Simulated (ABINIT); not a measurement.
# TaS2 (P-3m1) in ABINIT: settings compared, part 2 of 2

ABINIT 10.8.3 (patched build). The steps go on from the part before.

### 3 Single point, PBEsol

The input, run.abi:

```
pp_dirpath "./"
pseudos "Ta.upf, S.upf"

acell 6.3305825175 6.3305825175 11.0737950903
rprim
     1.0000000000     0.0000000000     0.0000000000
    -0.5000000000     0.8660254038     0.0000000000
     0.0000000000     0.0000000000     1.0000000000
ntypat 2
znucl 73 16
natom 3
typat 1 2 2
xcart
     0.0000000000     0.0000000000     0.0000000000
     1.6750000002     0.9670617008     4.3950000000
    -0.0000000002     1.9341234019     1.4650000000 Angstrom

ecut 25.0

kptopt 1
ngkpt 7 7 4
nshiftk 1
shiftk 0.0 0.0 0.0

ixc -116133

nband 17
occopt 3
tsmear 0.05 eV

nstep 100
tolvrs 1.0e-10

iomode 3
prtwf 0
prtden 0
prteig 0
prtebands 0
```

Potentials or basis: PseudoDojo NC SR PBEsol v0.4.1 standard.

Run with:

```bash
> mpirun --bind-to none -np 4 abinit run.abi > log 2>&1
```

run.abo:

```text
.Version 10.8.3 of ABINIT
 Symmetries : space group P-3 m 1 (#164); Bravais hP (primitive hexag.)
================================================================================
 Values of the parameters that define the memory need of the present run
     intxc =       0    ionmov =       0      iscf =       7    lmnmax =       8
     lnmax =       8     mgfft =      50  mpssoang =       4    mqgrid =    3001
     natom =       3  nloc_mem =       1    nspden =       1   nspinor =       1
    nsppol =       1      nsym =      12    n1xccc =    2501    ntypat =       2
    occopt =       3   xclevel =       2
       mpw =        2311          nfft =       45000          nkpt =          28
================================================================================
================================================================================

--------------------------------------------------------------------------------
------------- Echo of variables that govern the present computation ------------
--------------------------------------------------------------------------------
 -outvars: echo values of preprocessed input variables --------
            acell      6.3305825175E+00  6.3305825175E+00  1.1073795090E+01 Bohr
              amu      1.80947900E+02  3.20660000E+01
             ecut      2.50000000E+01 Hartree
              ixc     -116133
         kptrlatt        7    0    0      0    7    0      0    0    4
          kptrlen      4.42951804E+01
            natom           3
            nband          17
            ngfft          30      30      50
             nkpt          28
            nstep         100
             nsym          12
           ntypat           2
           occopt           3
           prtden           0
        prtebands           0
           prteig           0
            prtwf           0
            rprim      1.0000000000E+00  0.0000000000E+00  0.0000000000E+00
                      -5.0000000000E-01  8.6602540380E-01  0.0000000000E+00
                       0.0000000000E+00  0.0000000000E+00  1.0000000000E+00
          spgroup         164
           tolvrs      1.00000000E-10
           tsmear      1.83746611E-03 Hartree
            typat      1  2  2
           xangst      0.0000000000E+00  0.0000000000E+00  0.0000000000E+00
                       1.6749999989E+00  9.6706170025E-01  4.3949999980E+00
                      -6.1987452166E-17  1.9341234005E+00  1.4649999980E+00
            xcart      0.0000000000E+00  0.0000000000E+00  0.0000000000E+00
                       3.1652912587E+00  1.8274817603E+00  8.3053463196E+00
                      -1.1713930784E-16  3.6549635207E+00  2.7684487707E+00
             xred      0.0000000000E+00  0.0000000000E+00  0.0000000000E+00
                       6.6666666667E-01  3.3333333333E-01  7.5000000017E-01
                       3.3333333333E-01  6.6666666667E-01  2.4999999983E-01
            znucl       73.00000   16.00000

================================================================================

 chkinp: Checking input parameters for consistency.

================================================================================
== DATASET  1 ==================================================================

--- !DatasetInfo
iteration_state: {dtset: 1, }
dimensions: {natom: 3, nkpt: 28, mband: 17, nsppol: 1, nspinor: 1, nspden: 1, mpw: 2311, }
cutoff_energies: {ecut:  25.0, pawecutdg:  -1.0, }
electrons: {nelect:   2.50000000E+01, charge:   0.00000000E+00, occopt:   3.00000000E+00, tsmear:   1.83746611E-03, }
meta: {optdriver: 0, ionmov: 0, optcell: 0, iscf: 7, paral_kgb: 0, }
...

[... 66 lines left out ...]
- [  0.00000000E+00,   0.00000000E+00,  -2.42155243E-04, ]
pressure_GPa:   4.0711E+00
xred      :
- [  0.0000E+00,   0.0000E+00,   0.0000E+00, Ta]
- [  6.6667E-01,   3.3333E-01,   7.5000E-01,  S]
- [  3.3333E-01,   6.6667E-01,   2.5000E-01,  S]
cartesian_forces: # hartree/bohr
- [ -5.67119001E-29,  -3.27426308E-29,  -1.15648232E-18, ]
- [  1.13423800E-28,   6.54852615E-29,  -1.83552945E-02, ]
- [ -5.67119001E-29,  -3.27426308E-29,   1.83552945E-02, ]
force_length_stats: {min:   1.15648232E-18, max:   1.83552945E-02, mean:   1.22368630E-02, }
...

 Integrated electronic density in atomic spheres:
 ------------------------------------------------
 Atom  Sphere_radius  Integrated_density
    1        2.00000          9.19794106
    2        2.00000          3.96772099
    3        2.00000          3.96772099
================================================================================

 ----iterations are completed or convergence reached----

 Mean square residual over all n,k,spin=   23.750E-07; max=  64.703E-05
 reduced coordinates (array xred) for    3 atoms
       0.000000000000      0.000000000000      0.000000000000
       0.666666666667      0.333333333333      0.750000000170
       0.333333333333      0.666666666667      0.249999999830
 rms dE/dt=  9.5819E-02; max dE/dt=  2.0326E-01; dE/dt below (all hartree)
    1       0.000000000000      0.000000000000      0.000000000000
    2      -0.000000000000      0.000000000000      0.203262770607
    3       0.000000000000      0.000000000000     -0.203262770607

 cartesian coordinates (angstrom) at end:
    1      0.00000000000000     0.00000000000000     0.00000000000000
    2      1.67499999886463     0.96706170025449     4.39499999801040
    3     -0.00000000000000     1.93412340050899     1.46499999801040

 cartesian forces (hartree/bohr) at end:
    1     -0.00000000000000    -0.00000000000000    -0.00000000000000
    2      0.00000000000000     0.00000000000000    -0.01835529454444
    3     -0.00000000000000    -0.00000000000000     0.01835529454444
 frms,max,avg= 8.6527688E-03 1.8355295E-02   0.000E+00  0.000E+00  0.000E+00 h/b

 cartesian forces (eV/Angstrom) at end:
    1     -0.00000000000000    -0.00000000000000    -0.00000000000000
    2      0.00000000000000     0.00000000000000    -0.94386719525187
    3     -0.00000000000000    -0.00000000000000     0.94386719525187
 frms,max,avg= 4.4494326E-01 9.4386720E-01   0.000E+00  0.000E+00  0.000E+00 e/A
 length scales=  6.330582517500  6.330582517500 11.073795090300 bohr
              =  3.349999997729  3.349999997729  5.859999996021 angstroms
 Fermi (or HOMO) energy (hartree) =   0.28587   Average Vxc (hartree)=  -0.40201
 Eigenvalues (hartree) for nkpt=  28  k points:
 kpt#   1, nband= 17, wtk=  0.00510, kpt=  0.0000  0.0000  0.0000 (reduced coord)
  -2.23957   -1.00793   -1.00641   -1.00641   -0.27103   -0.19370    0.02753    0.12895
   0.12895    0.23669    0.25700    0.25700    0.28606    0.28606    0.29462    0.43579
   0.43579
      occupation numbers for kpt#   1
   2.00000    2.00000    2.00000    2.00000    2.00000    2.00000    2.00000    2.00000
   2.00000    2.00000    2.00000    2.00000    0.94930    0.94930    0.01698    0.00000
   0.00000
 prteigrs : prtvol=0 or 1, do not print more k-points.

--- !EnergyTerms
iteration_state     : {dtset: 1, }
comment             : Components of total free energy in Hartree
kinetic             :  2.49400128634848E+01
hartree             :  2.01938416463756E+01
xc                  : -2.10553630424322E+01
Ewald energy        : -5.53521930751895E+01
psp_core            :  2.54622997373600E+00
local_psp           : -6.61367609897064E+01
non_local_psp       :  7.63166480357673E+00
internal            : -8.72325678201550E+01
'-kT*entropy'       : -8.10338355382511E-04
total_energy        : -8.72333781585104E+01
total_energy_eV     : -2.37374114661295E+03
band_energy         : -9.49715559532449E+00
...

 Cartesian components of stress tensor (hartree/bohr^3)
  sigma(1 1)= -8.64838961E-05  sigma(3 2)=  0.00000000E+00
  sigma(2 2)= -8.64838963E-05  sigma(3 1)=  0.00000000E+00
  sigma(3 3)= -2.42155243E-04  sigma(2 1)=  0.00000000E+00

-Cartesian components of stress tensor (GPa)         [Pressure=  4.0711E+00 GPa]
- sigma(1 1)= -2.54444407E+00  sigma(3 2)=  0.00000000E+00
- sigma(2 2)= -2.54444408E+00  sigma(3 1)=  0.00000000E+00
- sigma(3 3)= -7.12445321E+00  sigma(2 1)=  0.00000000E+00

== END DATASET(S) ==============================================================
================================================================================

 -outvars: echo values of variables after computation  --------
            acell      6.3305825175E+00  6.3305825175E+00  1.1073795090E+01 Bohr
           etotal     -8.7233378159E+01
            fcart     -5.6711900065E-29 -3.2742630768E-29 -1.1564823173E-18
                       1.1342380013E-28  6.5485261537E-29 -1.8355294544E-02
                      -5.6711900065E-29 -3.2742630768E-29  1.8355294544E-02
            rprim      1.0000000000E+00  0.0000000000E+00  0.0000000000E+00
                      -5.0000000000E-01  8.6602540380E-01  0.0000000000E+00
                       0.0000000000E+00  0.0000000000E+00  1.0000000000E+00
           strten     -8.6483896105E-05 -8.6483896340E-05 -2.4215524273E-04
                       0.0000000000E+00  0.0000000000E+00  0.0000000000E+00
           xangst      0.0000000000E+00  0.0000000000E+00  0.0000000000E+00
                       1.6749999989E+00  9.6706170025E-01  4.3949999980E+00
                      -6.1987452166E-17  1.9341234005E+00  1.4649999980E+00
             xred      0.0000000000E+00  0.0000000000E+00  0.0000000000E+00
                       6.6666666667E-01  3.3333333333E-01  7.5000000017E-01
                       3.3333333333E-01  6.6666666667E-01  2.4999999983E-01
 Calculation completed.
```

What came out:

```yaml
Free_energy: -2373.7411 eV
Pressure: 4.1 GPa
Largest_force: 0.944 eV/Å
Band_gap_on_the_k_mesh: none (metal or under the smearing width)
Valence_electrons_inside_the_program's_atomic_spheres: Ta 9.20; S 3.97
```

Forces in eV/Å, atoms in the order of the input:
```
Ta   0.000  0.000  0.000
S    0.000  0.000 -0.944
S    0.000  0.000  0.944
```

Stress tensor (GPa, compression positive):
```
2.54 0.00 0.00
0.00 2.54 0.00
0.00 0.00 7.12
```

Levels at points of the mesh, in eV from the Fermi level:
```csv
k point,band 9,band 10,band 11,band 12,band 13,band 14,band 15,band 16,band 17
"(0.00, 0.00, 0.00)",-4.27,-1.34,-0.79,-0.79,0.01,0.01,0.24,4.08,4.08
"(0.00, 0.00, 0.50)",-4.24,-3.61,-0.92,-0.92,-0.02,-0.02,1.22,4.51,4.51
```

Caveat: the cutoff is short for stress, so the pressure is rough; this functional lacks dispersion, which binds the layers, so the pressure and a relaxed spacing across them are unreliable.

### 4 Relaxation of cell and atoms, PBEsol

The input, run.abi:

```
pp_dirpath "./"
pseudos "Ta.upf, S.upf"

acell 3*1.0
rprim
     6.3305825175     0.0000000000     0.0000000000
    -3.1652912587     5.4824452809     0.0000000000
     0.0000000000     0.0000000000    11.0737950903
ntypat 2
znucl 73 16
natom 3
typat 1 2 2
chkprim 0
chksymtnons 0
tolsym 1.0e-6
xred
            0.0            0.0            0.0
            2/3            1/3            3/4
            1/3            2/3            1/4

ecut 29.0
ecutsm 0.5

kptopt 1
ngkpt 7 7 4
nshiftk 1
shiftk 0.0 0.0 0.0

ixc -116133

nband 17
occopt 3
tsmear 0.00183747

nstep 80
tolvrs 1.0e-12

iomode 3
prteig 0
prtebands 0
prtwf 0
prtden 0

ionmov 2
optcell 2
ntime 50
tolmxf 2.0e-5
dilatmx 1.08
```

Potentials or basis: PseudoDojo NC SR PBEsol v0.4.1 standard.

Run with:

```bash
> mpirun --bind-to none -np 4 abinit run.abi > log 2>&1
```

run.abo:

```text
.Version 10.8.3 of ABINIT
 Symmetries : space group P-3 m 1 (#164); Bravais hP (primitive hexag.)
================================================================================
 Values of the parameters that define the memory need of the present run
     intxc =       0    ionmov =       2      iscf =       7    lmnmax =       8
     lnmax =       8     mgfft =      60  mpssoang =       4    mqgrid =    3001
     natom =       3  nloc_mem =       1    nspden =       1   nspinor =       1
    nsppol =       1      nsym =      12    n1xccc =    2501    ntypat =       2
    occopt =       3   xclevel =       2
       mpw =        3633          nfft =       77760          nkpt =          28
================================================================================
================================================================================

--------------------------------------------------------------------------------
------------- Echo of variables that govern the present computation ------------
--------------------------------------------------------------------------------
 -outvars: echo values of preprocessed input variables --------
            acell      1.0000000000E+00  1.0000000000E+00  1.0000000000E+00 Bohr
              amu      1.80947900E+02  3.20660000E+01
          chkprim           0
      chksymtnons           0
          dilatmx      1.08000000E+00
             ecut      2.90000000E+01 Hartree
           ecutsm      5.00000000E-01 Hartree
           ionmov           2
              ixc     -116133
         kptrlatt        7    0    0      0    7    0      0    0    4
[... 1632 lines left out ...]
band_energy         : -9.23611053800406E+00
...

 rms coord change=  5.8901E-03   atom, delta coord (reduced):
     1        0.000000000000      0.000000000000      0.000000000000
     2        0.000000000000      0.000000000000     -0.012494877773
     3        0.000000000000      0.000000000000      0.012494877773

 Cartesian components of stress tensor (hartree/bohr^3)
  sigma(1 1)=  5.41812390E-10  sigma(3 2)=  0.00000000E+00
  sigma(2 2)=  5.41834047E-10  sigma(3 1)=  0.00000000E+00
  sigma(3 3)= -4.14852041E-09  sigma(2 1)= -6.26219235E-14

-Cartesian components of stress tensor (GPa)         [Pressure=  3.0057E-05 GPa]
- sigma(1 1)=  1.59406709E-05  sigma(3 2)=  0.00000000E+00
- sigma(2 2)=  1.59413080E-05  sigma(3 1)=  0.00000000E+00
- sigma(3 3)= -1.22053684E-04  sigma(2 1)= -1.84240060E-09

== END DATASET(S) ==============================================================
================================================================================

 -outvars: echo values of variables after computation  --------
            acell      6.2670915360E+00  6.2670915359E+00  1.1098978266E+01 Bohr
           etotal     -8.7235889582E+01
            fcart      2.8643219987E-29  1.6537170770E-29 -0.0000000000E+00
                      -1.4321609994E-29 -8.2685853849E-30  2.0517573909E-07
                      -1.4321609994E-29 -8.2685853849E-30 -2.0517573909E-07
            rprim      1.0000000000E+00  0.0000000000E+00  0.0000000000E+00
                      -4.9999999999E-01  8.6602540379E-01  0.0000000000E+00
                       0.0000000000E+00  0.0000000000E+00  1.0000000000E+00
           strten      5.4181239009E-10  5.4183404725E-10 -4.1485204065E-09
                       0.0000000000E+00  0.0000000000E+00 -6.2621923483E-14
           xangst      1.1238523861E-27  1.3021258227E-27  5.6272499564E-18
                       1.6582010086E+00  9.5736279869E-01  4.3316082742E+00
                       1.7462353261E-11  1.9147255974E+00  1.5417180847E+00
             xred      5.6556324311E-28  4.5337247434E-28  9.5810271941E-19
                       6.6666666667E-01  3.3333333333E-01  7.3750512223E-01
                       3.3333333333E-01  6.6666666667E-01  2.6249487777E-01
 Calculation completed.
```

Results:

```
Free energy                            : -2373.8095 eV
Relaxed volume                         : 18.65 Å³/atom
Relaxed cell                           : a = 3.316 Å, b = 3.316 Å, c = 5.873 Å, α = 90.00°, β = 90.00°, γ = 120.00°
Space group after relaxing (to 0.05 Å) : P-3m1 (No. 164)
Energy gained by relaxing              : 21.1 meV/atom
Ionic steps                            : 14
Pressure after relaxing                : 0.0 GPa
Band gap on the k mesh                 : none (metal or under the smearing width)
```

Step by step:
```csv
step,energy change (eV),largest force (eV/Å),pressure (GPa),volume (Å³)
1,0.0000,0.9438,4.26,56.95
2,-0.0324,0.5455,1.48,57.70
3,-0.0478,0.1377,-1.06,58.31
4,-0.0514,0.0587,-1.32,58.25
5,-0.0587,0.0507,-1.08,57.66
6,-0.0600,0.0040,-0.45,57.31
7,-0.0603,0.0446,-0.05,57.15
8,-0.0604,0.0567,0.04,57.09
9,-0.0611,0.0957,0.38,56.76
10,-0.0620,0.1102,0.60,56.34
11,-0.0629,0.0802,0.53,55.93
12,-0.0632,0.0271,0.21,55.86
13,-0.0633,0.0009,0.01,55.94
14,-0.0633,0.0000,0.00,55.94
```

Final structure:
```xyz
3
Lattice="3.3164 0.0000 0.0000 -1.6582 2.8721 0.0000 0.0000 0.0000 5.8733" Properties=species:S:1:pos:R:3 pbc="T T T"
Ta    0.0000    0.0000    0.0000
S     1.6582    0.9574    4.3316
S     0.0000    1.9147    1.5417
```

Caveat: this functional lacks dispersion, which binds the layers, so the pressure and a relaxed spacing across them are unreliable. Spin-orbit coupling is left out, which matters for the levels of Ta.

### 5 Overview

```tsv
task	level	potentials or basis	cell	cutoff (eV)	cell freedom (optcell)	optimiser (ionmov)	cutoff smearing ecutsm (Ha)	force stop (Ha/bohr)	gap on the mesh (eV)	pressure (GPa)	largest force (eV/Å)
single point	PBE	PseudoDojo NC SR PBE v0.4.1 standard	as given	680	-	-	-	-	none	-	1.19
single point	PBEsol	PseudoDojo NC SR PBEsol v0.4.1 standard	as given	680	-	-	-	-	none	4.1	0.94
relaxation of cell and atoms	PBEsol	PseudoDojo NC SR PBEsol v0.4.1 standard	relaxed	789	2	2	0.5	2e-05	none	0.0	-
```

Alike in all rows: no spin polarisation; k mesh 7 × 7 × 4; smearing fermi-dirac 0.05 eV.

Caveats: this functional lacks dispersion, which binds the layers, so the pressure and a relaxed spacing across them are unreliable; forces of over 1 eV/Å show positions far from the minimum, so gaps and moduli don't describe the material at rest (some runs); the cutoff is short for stress, so the pressure is rough (some runs).

Absolute energies hang on the potentials; compare differences alone.
